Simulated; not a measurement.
Runs of the program on GdBi. The structure is cubic, space group Fm-3m (No. 225). Conventional cell: a = 6.388 Å, b = 6.388 Å, c = 6.388 Å, α = 90.00°, β = 90.00°, γ = 90.00°. Bi (site symmetry m-3m) is surrounded by 6 Gd at 3.19 Å. Gd (site symmetry m-3m) is surrounded by 6 Bi at 3.19 Å. The cell is a database's computed one.

| task | potentials or basis | spin | cutoff (eV) | gap on the mesh (eV) | pressure (GPa) | moment (μB) | V0 of scaled cells (Å³/atom) | B0 (GPa) |
| --- | --- | --- | --- | --- | --- | --- | --- | --- |
| equation of state | built-in PAW | collinear, ferromagnetic start | 420 | - | - | - | 31.21 | 55 |
| single point | built-in PAW | collinear, ferromagnetic start | 420 | none | -2.2 | 6.99 | - | - |
| single point | built-in PAW | off | 420 | none | -1.8 | - | - | - |
| single point | built-in PAW | collinear, random start | 420 | none | -2.2 | 6.99 | - | - |
| equation of state | built-in PAW earlier set | collinear, ferromagnetic start | 640 | - | - | - | (a) | 55 |

Alike in all rows: level PBEsol; cell as given; k mesh 7 × 7 × 7; smearing fermi-dirac 0.05 eV.

Fill in the values left out.

(a) 31.23.

Caveats: spin-orbit coupling is left out, which moves the levels of the heavy elements; without U or exact exchange the f levels are misplaced, which can close gaps and shift moments and volumes; the PAW data sets come from PBE, with cores solved anew for the run's functional, which leaves a small shift of forces and pressure (some runs).

A k mesh can miss the band edges, and the runs leave out spin-orbit coupling on Bi, Gd.

A gap of «none» marks a metal or a gap under the smearing width.

Wall times with 2 atoms in the input: PBEsol single point (3 runs), 1.8 to 4.3 s each; PBEsol equation of state (2 runs), 28 to 57 s each. They ran on 2 threads of Arm Neoverse V1. Each time covers all that its run computed. The hosts were shared, and the program was a development build.
